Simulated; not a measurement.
AlP (P6_3mc) from a database of computed structures, relaxed with r2SCAN. It is hexagonal, P6_3mc (No. 186); conventional cell a = 3.867 Å, c = 6.352 Å, 20.56 Å³ an atom. Al is surrounded by 4 P at 2.37–2.38 Å; P is surrounded by 4 Al at 2.37–2.38 Å.

```
CELL_PARAMETERS angstrom
3.86663 0.00000 0.00000
-1.93331 3.34860 0.00000
0.00000 0.00000 6.35185
ATOMIC_POSITIONS crystal
Al 0.33333 0.66667 0.00016
Al 0.66667 0.33333 0.50016
P 0.33333 0.66667 0.37484
P 0.66667 0.33333 0.87484
```

The questions ask for values computed with a PAW code on this geometry. The values are computed, spin-unpolarised, and not measurements.

Question: Is there a gap with PBE, and of what kind?

Answer: PBE gives an indirect gap of 1.95 eV, from Γ to M; the least direct gap is 2.41 eV at Γ.

Question: What does LDA give for the gap (12×12×4 mesh)?

Answer: LDA gives an indirect gap of 1.81 eV, from Γ to M; the least direct gap is 2.26 eV at Γ. The gap differs by -0.14 eV from PBE's.

Question: How does the gap change from PBE to HSE06 (6×6×4)?

Answer: With HSE06 the valence top lies at Γ and the conduction bottom at M, 2.67 eV higher; the smallest vertical gap, at Γ, is 3.23 eV. The gap differs by +0.72 eV from PBE's.

Question: Estimate the gap with DDH-PBE0 on 6×6×4.

Answer: DDH-PBE0 gives an indirect gap of 2.63 eV, from Γ to M; the least direct gap is 3.13 eV at Γ. The share of exact exchange is 0.123. The gap differs by +0.68 eV from PBE's.

Question: What does PBE0 give for the gap (6×6×4 mesh)?

Answer: With PBE0 the valence top lies at Γ and the conduction bottom at M, 3.35 eV higher; the smallest vertical gap, at Γ, is 3.91 eV. The gap differs by +1.40 eV from PBE's.

Question: What does G0W0@PBE with 609 empty bands, a screening cutoff of 220 eV and a 6×6×2 mesh give?

Answer: 2.81 eV (the shift on the mesh added to PBE's least gap). The quasiparticle gap on this mesh is 2.81 eV (Γ to M), against 1.95 eV from PBE: +0.86 eV. Renormalisation factors Z lie between 0.73 and 0.79. G0W0 values are finite-basis, finite-mesh values.

Question: Roughly how does the cost of the PBE0 run (6×6×4) compare with r2SCAN's (12×12×4)?

Answer: About 12 times as much (90 core-seconds against 8 core-seconds, on 2 threads of AMD EPYC 9R45 96-Core Processor (Zen 5), on a shared host).

Question: How strongly does the crystal screen a field with clamped ions (r2SCAN)?

Answer: The clamped-ion dielectric constant comes out as 7.28 along x and y, 7.58 along z. Born charges, averaged over directions: Al +2.25, P -2.25 e.

Question: Relaxed again with PBEsol, is the cell stable at the zone centre, and where do its optical modes lie?

Answer: All optical modes at Γ are real, from 99 to 433 cm⁻¹ without the longitudinal term; this says nothing of other wave vectors. With the long-range field the highest mode reaches 485 cm⁻¹. By the program's warning the force constants, and with them frequencies and ε⁰, aren't converged on this mesh.

The meshes of the hybrids are coarse, so their gaps aren't converged to the digits shown.

Set aside, since their points miss a band edge that the other levels read or their mesh is too coarse: LC-ωPBE.
